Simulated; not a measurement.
The calculation used DFT PBE, scalar-relativistic, plane waves, PAW. Settings: cutoff 420 eV, Γ-centred meshes no coarser than 0.19 Å⁻¹ for metals and 0.3 Å⁻¹ for insulators (2π included), Gaussian smearing.

Temperature and zero-point effects are left out. Larger cells and other orderings weren't all tried, so the list isn't exhaustive. For metals, differences of a few meV/atom aren't resolved. Spin–orbit coupling is left out. No run is spin-polarised.

Task: Which of these relaxed structures of Ta₂CN is the lowest in energy?
A.

```
Ta C N
1.0
     1.57590    0.90984    5.16158
    -1.57590    0.90984    5.16158
     0.00000   -1.81969    5.16158
Ta C N
2 1 1
Direct
  0.25685 0.25685 0.25685
  0.74315 0.74315 0.74315
  0.00000 0.00000 0.00000
  0.50000 0.50000 0.50000
```

B.

```
Ta C N
1.0
     1.47558   -7.31647    0.00000
     1.47558    7.31647    0.00000
     0.00000    0.00000    4.25429
Ta C N
4 2 2
Direct
  0.81107 0.18893 0.25000
  0.18893 0.81107 0.75000
  0.05478 0.94522 0.25000
  0.94522 0.05478 0.75000
  0.43184 0.56816 0.25000
  0.56816 0.43184 0.75000
  0.20031 0.79969 0.25000
  0.79969 0.20031 0.75000
```

C.

```
Ta C N
1.0
    -2.22180    2.22180    4.47037
     2.22180   -2.22180    4.47037
     2.22180    2.22180   -4.47037
Ta C N
4 2 2
Direct
  0.75782 0.75782 0.00000
  0.24218 0.24218 0.00000
  0.99218 0.49218 0.50000
  0.50782 0.00782 0.50000
  0.00000 0.00000 0.00000
  0.75000 0.25000 0.50000
  0.50000 0.50000 0.00000
  0.25000 0.75000 0.50000
```

D.

```
Ta C N
1.0
     3.14155    0.00000    0.00000
     0.00000    3.14155    0.00000
     0.00000    0.00000    4.45282
Ta C N
2 1 1
Direct
  0.00000 0.00000 0.00000
  0.50000 0.50000 0.50000
  0.00000 0.00000 0.50000
  0.50000 0.50000 0.00000
```

Result: A. The R-3m (No. 166) one; the nearest of the others lies 27 meV/atom higher.

Wall times, where recorded: PBE relaxation (2 atoms), 25 s on one thread; PBE cell relaxation (7 runs, 2 to 30 atoms), 37 s to 8.5 min each on 1 to 4 threads. They ran on Arm Neoverse V2 or Intel Xeon Platinum 8259CL (Skylake/Cascade Lake), where recorded. Launch command of the longest: `dft run input.yaml --threads 1 --pin off --max-ram 2560MiB --backend cpu --events-out ev --progress --plain --runs-dir out`. Each time covers all that its run computed. Some hosts were shared with other jobs. The program was a development build.
